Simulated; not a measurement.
What does the program print for the nuclei with this input?

The cell is a Materials Project structure (computed, not necessarily an observed phase).

```yaml
crystal:
  lattice:
    - [1.86713067, -4.43590848, 0.0]
    - [1.86713067, 4.43590848, 0.0]
    - [0.0, 0.0, 8.76663544]
  atoms:
    - { symbol: Li, position: [0.16199264, 0.83800736, 0.92957206] }
    - { symbol: Li, position: [0.83800736, 0.16199264, 0.07042794] }
    - { symbol: Li, position: [0.16199264, 0.83800736, 0.57042794] }
    - { symbol: Li, position: [0.83800736, 0.16199264, 0.42957206] }
    - { symbol: Li, position: [0.48791427, 0.51208573, 0.75] }
    - { symbol: Li, position: [0.51208573, 0.48791427, 0.25] }
    - { symbol: H, position: [0.93517305, 0.06482695, 0.62278103] }
    - { symbol: H, position: [0.06482695, 0.93517305, 0.37721897] }
    - { symbol: H, position: [0.93517305, 0.06482695, 0.87721897] }
    - { symbol: H, position: [0.06482695, 0.93517305, 0.12278103] }
    - { symbol: H, position: [0.66704952, 0.33295048, 0.88700795] }
    - { symbol: H, position: [0.33295048, 0.66704952, 0.11299205] }
    - { symbol: H, position: [0.66704952, 0.33295048, 0.61299205] }
    - { symbol: H, position: [0.33295048, 0.66704952, 0.38700795] }
    - { symbol: Rh, position: [0.79675088, 0.20324912, 0.75] }
    - { symbol: Rh, position: [0.20324912, 0.79675088, 0.25] }
kpoints:
  mp_grid: { grid: [8, 8, 3] }
scf:
  occupations: { method: fermi_dirac, width: 0.05 }
hamiltonian:
  xc: pbe
  pseudopotentials: { kind: paw }
output:
  forces: true
  stress: true
  populations: true
  efg:
    quadrupole_moments_barn: { Li: -0.0401, H: 0.00285783 }
    contact_densities: true
```

```sh
dft run input.yaml --threads 1 --pin off --max-ram 2560MiB --backend cpu --events-out ev --progress --plain --runs-dir out
```

Of the output, the block on the nuclei alone is shown; the set-up, the SCF iterations, energies, forces and stress are cut. One atom of each set with nearly equal values is shown.

```
--- PAW observables at the nuclei: V_zz in 10²¹ V/m², potentials from the cell's mean, atoms counted from 1 ---
  atom   1  Li V_zz =    +0.149404   η = 0.5607   by run symmetry: allowed   C_q = -0.1449 MHz
            electrostatic potential = -166.813316 V   contact ρ = 94.545917 e/Å³
  atom   5  Li V_zz =    +0.173873   η = 0.9652   by run symmetry: allowed   C_q = -0.1686 MHz
            electrostatic potential = -166.994138 V   contact ρ = 94.584765 e/Å³
  atom   7  H  V_zz =    +1.060792   η = 0.1883   by run symmetry: allowed   C_q = +0.0733 MHz
            electrostatic potential = -39.940130 V   contact ρ = 2.873880 e/Å³
  atom  11  H  V_zz =    +0.840338   η = 0.2835   by run symmetry: allowed   C_q = +0.0581 MHz
            electrostatic potential = -39.948592 V   contact ρ = 2.919300 e/Å³
  atom  15  Rh V_zz =   +15.100191   η = 0.0499   by run symmetry: allowed
            electrostatic potential = -7011.621304 V   contact ρ = 789885.880883 e/Å³
```

Hardware: 1 thread of Arm Neoverse V2 (aarch64; 8 cores open to the job, memory cap 2.5 GiB, no GPU), a shared host with a load of 0.2 a core. Wall time 16 s, CPU time 16 s, peak memory 0.54 GiB.

Without spin–orbit coupling (the program notes it for Rh) the gradients can shift by some per cent, and by up to a factor of two, as the program warns. With these PAW files V_zz is typically within 2 to 3 % of all-electron values, but misses above 10 % occur on Li, Rh. With a gap of 0.7 eV on this mesh, small gradients can still move by 0.1 × 10²¹ V/m² or more as the k-mesh gets denser.
